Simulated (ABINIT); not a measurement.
Ga2O3 in ABINIT: convergence with boxcutmin

The system is Ga2O3.

```
CELL_PARAMETERS angstrom
2.58793 1.46547 4.36517
-2.35919 1.54186 4.21337
0.18053 -3.38036 4.40910
ATOMIC_POSITIONS crystal
Ga 0.31974 0.38276 0.34601
Ga 0.14708 0.14378 0.13456
Ga 0.65198 0.65770 0.63293
Ga 0.85225 0.84970 0.86519
O 0.55452 0.96698 0.24627
O 0.25762 0.54785 0.94283
O 0.94662 0.24883 0.54700
O 0.45670 0.03105 0.75599
O 0.75807 0.42538 0.07393
O 0.08117 0.72016 0.44022
```

The cell isn't the ideal one: all atoms moved at random.

```yaml
Program: ABINIT 10.8.3 (patched build)
Task: single point
Functional: BLYP
Potentials_or_basis: JTH PAW PBE v2.0
Cutoff: 626 eV
k_mesh: 4 × 4 × 3
Occupations: gaussian, width 0.1 eV
Spin: no spin polarisation
```

These are the settings of the first run; the series varies boxcutmin, with any setting tied to it.

Hardware: 4 MPI ranks on Arm Neoverse V1, with other jobs on the host.

```csv
boxcutmin,"energy less the tightest run, at zero smearing (meV/atom)",largest force (eV/Å),SCF cycles,CPU time (s)
1.3,-0.33,8.146,21,450
1.5,-0.01,8.142,22,500
1.7,0.00,8.139,22,540
1.85,0.03,8.139,22,570
2,0.00,8.139,22,610
2.3,0.00,8.139,22,710
2.7,0.00,8.139,22,910
```

Against the tightest run, the energy stays within 1 meV/atom from 1.3 on; the largest force stays within 0.005 eV/Å from 1.5 on. The tightest run that finished is the yardstick and may itself not be fully converged.

Caveat, for the tightest run too: the k mesh is coarse (spacing up to 0.45 Å⁻¹), so the values aren't converged; the PAW data sets were made with another functional, which shifts forces and pressure a little; the atomic spheres overlap.
